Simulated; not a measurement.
**BaRuO$_{3}$: computed properties**

Theory: DFT PBE, scalar-relativistic, plane waves, PAW.

Cutoff 420 eV; k points 10×10×10 on the computed 5-atom cell (Γ-centred); Gaussian smearing, width 0.10 eV; collinear spin from starting moments 0.0 1.1 0.2 0.2 0.2 μB.

The structure is relaxed at this level of theory with its symmetry kept, and needn't be the ground state of this composition.

```cif
data_structure
_symmetry_space_group_name_H-M 'Pm-3m'
_symmetry_Int_Tables_number 221
_cell_length_a 4.0377
_cell_length_b 4.0377
_cell_length_c 4.0377
_cell_angle_alpha 90.000
_cell_angle_beta 90.000
_cell_angle_gamma 90.000
_cell_volume 65.83
loop_
_atom_site_label
_atom_site_type_symbol
_atom_site_symmetry_multiplicity
_atom_site_Wyckoff_symbol
_atom_site_fract_x
_atom_site_fract_y
_atom_site_fract_z
_atom_site_occupancy
Ba1 Ba 1 a 0.00000 0.00000 0.00000 1
Ru1 Ru 1 b 0.50000 0.50000 0.50000 1
O1 O 3 c 0.50000 0.50000 0.00000 1
```

* Space group: Pm-3m (No. 221)
* Volume per atom: 13.17 Å³
* Formation energy from the elements' standard states (uncorrected): -1.739 eV/atom
* Kohn–Sham band gap: none (metal)
* Density of states at the Fermi level: 2.4 states/eV per cell
* Orbital (Löwdin) character within 0.5 eV of the Fermi level: Ru 4d 58 %, O 2p 36 %
* Bader charge by site (e): Ba (1 in the cell) 1.56, Ru (1 in the cell) 1.70, O (3 in the cell) -1.08
* Total moment: 1.79 μB per cell
* Moment by site (μB): Ru2 0.98, O3 0.15, O4 0.15, O5 0.15

Spin-orbit coupling is left out, which matters for the bands of heavy elements.

Only this magnetic start was tried.

It was relaxed from a Materials Project cell. Löwdin shares on free-atom orbitals overweight diffuse shells.

Run times: of two of the runs behind this (inputs of 5 atoms), the shorter needed 43 s of wall time and the longer 50 s, on one thread of Intel Xeon 6975P-C (Granite Rapids). For example: PBE cell relaxation, 50 s. Launch command: `dft run input.yaml --threads 1 --pin off --max-ram 2560MiB --backend cpu --events-out ev --progress --plain --runs-dir out`. The hosts were shared, and the program was a development build.
